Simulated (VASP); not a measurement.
NiPt, 2 atoms in the cell. The typed cell holds 2 atoms: a = 2.710 Å, b = 2.710 Å, c = 3.578 Å, α = 90.00°, β = 90.00°, γ = 90.00°. The cell comes from a database or a generator and needn't be the stable form of this composition. The cell isn't the ideal one: atoms moved at random, drawn with an rms of 0.05 Å.

```yaml
Program: VASP 6.6.1
Task: single point
Functional: PBE
Potentials_or_basis: VASP PAW PBE potentials, release 64 (Pt, Ni)
Cutoff: 520 eV
k_mesh: 10 × 10 × 8
Occupations: fermi-dirac, width 0.05 eV
Spin: collinear spin, ferromagnetic start
Starting_moments: "[0.0, 1.0] μB"
Further_INCAR_settings: ALGO = Normal; EDIFF = 1e-07; NBANDS = 21
```

Potentials or basis: VASP PAW PBE potentials, release 64 (Pt, Ni).

Run with:

```sh
$ cat potpaw_PBE.64/Pt/POTCAR potpaw_PBE.64/Ni/POTCAR > POTCAR
$ mpirun -np 1 vasp_std > vasp.out
```

Hardware: 1 thread of AMD EPYC 9R45 (Zen 5), with other jobs on the host.

How long does it take, and how much memory?

Run time: 3.8 min on 1 thread of AMD EPYC 9R45 (Zen 5), on a shared host, peak memory 0.39 GiB. Counts: scf iterations 15, k points 404.
